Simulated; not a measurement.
**LaF₃**

**What was measured.** A cell as deposited of hexagonal LaF3 (space group P6_3/mmc), temperature not stated, from the Crystallography Open Database (1952), has a, c = 4.148, 7.354 Å and 13.70 Å³/atom.

The computed numbers are results of PBE, scalar-relativistic (no spin polarisation) in a plane-wave PAW code at 420 eV, 8×8×4 k-mesh, Gaussian smearing of 0.05 eV. The datasets are the program's generated set soft_2.

```
La F
1.0
     4.19797    0.00000    0.00000
    -2.09899    3.63555    0.00000
     0.00000    0.00000    7.38454
La F
2 6
Direct
  0.33333 0.66667 0.25000
  0.66667 0.33333 0.75000
  0.00000 0.00000 0.25000
  0.00000 0.00000 0.75000
  0.33333 0.66667 0.57846
  0.66667 0.33333 0.07846
  0.66667 0.33333 0.42154
  0.33333 0.66667 0.92154
```

The start was a prototype's sites filled with these elements; the Crystallography Open Database holds the compound in this structure.

The cell above was scaled in volume, and shape and atoms were relaxed at each volume within its symmetry. Energies are counted from the cell above.

Cell and atoms are those of this level's equilibrium.

| V (Å³/atom) | ΔE (meV/atom) | P from the stress (GPa) |
| --- | --- | --- |
| 13.313 | 15.98 | 6.95 |
| 13.524 | 8.24 | 4.84 |
| 13.806 | 2.00 | 2.29 |
| 14.088 | 0.00 | 0.02 |
| 14.370 | 1.76 | -2.00 |
| 14.651 | 6.89 | -3.79 |
| 15.074 | 20.01 | -6.09 |
| 15.497 | 38.67 | -7.98 |

Do the energies and the pressures agree? Compare −ΔE/ΔV between neighbouring points (1 meV/Å³ = 0.1602 GPa) with the mean of their pressures.

```csv
interval (Å³/atom),−ΔE/ΔV (GPa),mean P (GPa)
13.31 to 13.52,5.9,5.9
13.52 to 13.81,3.5,3.6
13.81 to 14.09,1.1,1.2
14.09 to 14.37,-1.0,-1.0
14.37 to 14.65,-2.9,-2.9
14.65 to 15.07,-5.0,-4.9
15.07 to 15.50,-7.1,-7.0
```
They differ by 0.04 GPa at most.

What do the two routes give for V0, B0 and B0′?

A third-order Birch–Murnaghan fit of the energies: V0 = 14.09 Å³/atom, B0 = 107 GPa, B0′ = 5.0. A polynomial of P in ln V, with B = −dP/d ln V at P = 0: V0 = 14.09 Å³/atom, B0 = 107 GPa, B0′ = 4.9.

B0·V0 = 106.7 GPa × 14.09 Å³ = 9.38 eV/atom sets the scale: near the minimum ΔE ≈ ½ B0 V0 x², with x = V/V0 − 1, and a pressure of 1.1 GPa squeezes the volume by about 1 %. At the ends of the curve: x = −5.5 % predicts 14.3 meV/atom and the run gives 16.0; x = +10.0 % predicts 46.7 meV/atom and the run gives 38.7. The lopsidedness is anharmonic: atoms resist being pushed together more than being pulled apart.

**Comparison.** The computed cell (4.198, 7.385 Å, 14.09 Å³/atom) differs from the database's by +2.8 % in volume, about +0.9 % in length. PBE usually overestimates volumes by a few per cent. The static lattice also lacks zero-point motion and thermal expansion, roughly 0.8 to 2.1 % in volume at 300 K (room temperature assumed) by Grüneisen's rule, γ·3k_BT/(B0·V0) with γ of 1 to 2.5, so its own overestimate is larger than the figure.

For elements this heavy, spin–orbit coupling would shift levels and gaps; it isn't included here.

Wall-clock times with 8 atoms in the input, where recorded: PBE fixed-volume relaxation (7 runs), 2.6 to 3.2 s each; PBE single point, 9.8 s. They ran on 4 threads of AMD EPYC 9B45 (Zen 5). Launch command: `dft run input.yaml --threads 4 --pin off --max-ram 8192MiB --backend cpu --events-out ev --progress --plain --runs-dir out`. The times give a sense of scale, and aren't a controlled comparison. The hosts were shared with other jobs. The program was a development build.
